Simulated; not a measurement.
Runs of the program on KBr. Symmetry: Fm-3m, No. 225, cubic system. Conventional cell: a = 6.600 Å, b = 6.600 Å, c = 6.600 Å, α = 90.00°, β = 90.00°, γ = 90.00°. Br (site symmetry m-3m) has 6 K at 3.30 Å as nearest neighbours. Around K (site symmetry m-3m) lie 6 Br at 3.30 Å.

| task | level | spin | cell | k mesh | cutoff (eV) | smearing | relax f tol | relax max displacement | scf n extra bands | basis error allowed | other keys | gap on the mesh (eV) | pressure (GPa) | moment (μB) |
| --- | --- | --- | --- | --- | --- | --- | --- | --- | --- | --- | --- | --- | --- | --- |
| single point | PBE | collinear, random start | atoms moved at random, drawn with an rms of 0.02 Å | 7 × 7 × 7 | 140 | fermi-dirac 0.05 eV | - | - | - | 0.0005 eV/atom | - | 4.44 | 0.7 | 0.00 |
| single point | PBE | off | as given | 5 × 5 × 5 | 111 | fermi-dirac 0.03 eV | - | - | - | 0.003 eV/atom | - | 4.43 | 0.7 | - |
| relaxation of the atoms | revPBE-LDA | non-collinear, random start | atoms relaxed from: cell strained at random | 6 × 6 × 6 | - | gaussian 0.01 eV | 0.005 | 0.1 | - | 0.001 eV/atom | relax.f_tol = 0.005; relax.max_displacement = 0.1; … | 4.80 | 3.5 | 0.00 |
| phonons | rPW86-PBE | collinear, ferromagnetic start | as given | 7 × 7 × 7 | 126 | gaussian 0.15 eV | - | - | - | 0.002 eV/atom | - | (b) | - | 0.00 |
| single point | SVWN5 | off | cell squeezed | 7 × 7 × 7 | 152 | fermi-dirac 0.1 eV | - | - | 32 | 0.001 eV/atom | scf.n_extra_bands = 32 | 4.70 | 3.2 | - |
| single point | PBE | off | as given | 4 × 4 × 4 | 117 | fermi-dirac 0.04 eV | - | - | - | 0.002 eV/atom | - | 4.43 | 0.7 | - |
| single point | r2SCAN+D3(BJ) | collinear, random start | as given | 7 × 7 × 7 | 128 | fermi-dirac 0.1 eV | - | - | - | 0.001 eV/atom | - | 5.08 | -0.4 | 0.00 |
| relaxation of cell and atoms | revPBE+D4 | off | relaxed | 7 × 7 × 7 | - | fixed | - | - | - | 0.002 eV/atom | - | (a) | 0.0 | - |

Alike in all rows: potentials or basis all-electron LAPW, scalar-relativistic.

Problem. Fill in the values left out.

Solution. (a) 4.58; (b) 4.24.

Caveats: an odd mesh through Γ misses points on the zone boundary, where band edges often lie (some runs); the starting moments weren't kept (some runs); the relaxation stopped at its first step, so nothing moved (some runs); the program listed the state as in doubt (some runs); the dispersion damping was fitted for another functional or another form of the correction (some runs).

A k mesh can miss the band edges, and the runs leave out spin-orbit coupling on Br.

The runs don't all hold the same shells in valence.

Wall-clock times: PBE single point (3 runs, 2 atoms), 1 to 36 s each; SVWN5 single point (2 atoms), 3 s; rPW86-PBE phonon run, 13 s; revPBE+D4 cell relaxation (2 atoms), 14 s; r2SCAN+D3(BJ) single point (2 atoms), 24 s; revPBE-LDA relaxation (2 atoms), 4.5 min. They ran on one thread of Intel Xeon 6975P-C (Granite Rapids) or Intel Xeon Platinum 8259CL (Skylake/Cascade Lake). Launch command: `dft run input.yaml --threads 1 --pin off --max-ram 2560MiB --backend cpu --events-out ev --progress --plain --runs-dir out`. Each time covers all that its run computed. The hosts were shared, and the program was a development build.
